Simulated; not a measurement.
## RuSb2: strain energy, fitted

RuSb2, Pnnm, a = 5.957 Å, b = 6.664 Å, c = 3.176 Å. The structure is a COD entry; whether it is the stable form wasn't checked. The program: PBEsol, PAW, 420 eV, Γ-centred 6×6×12 mesh on 6 atoms, Gaussian smearing 0.10 eV; no spin polarisation. Series: equal strain along all axes, cell held, atoms relaxed; x is the strain in per cent. y is the free energy over the unstrained cell, V0 = 21.012 Å³/atom.

| x (%) | y (meV/atom) |
| --- | --- |
| -6.0 | 358.85 |
| -4.0 | 147.08 |
| -2.0 | 33.94 |
| 0.0 | 0.00 |
| 2.0 | ? |
| 4.0 | 107.47 |
| 6.0 | 223.89 |

Task: Fit y = c2 x² + c3 x³ to the other rows, turn c2 into a modulus, and predict the missing energy.

Result: Least squares on the rows shown. y = 8.0696 x² − 0.31210 x³. In eV per unit strain² c2 is 80.70; the stiffness is B for this strain (E = 9/2 B V0 ε², shape held): 2 × 80.70 × 160.2 / (9 × 21.012) = 137 GPa. At x = 2.0 the fit asked for gives 29.78 meV/atom. The run gave 29.03 meV/atom, so the fit is 0.75 meV/atom too high, within the rms miss on the fitted rows (1.34 meV/atom).

Cost: 7 runs of about 17 core-minutes in all, on Arm Neoverse V2 (shared hosts).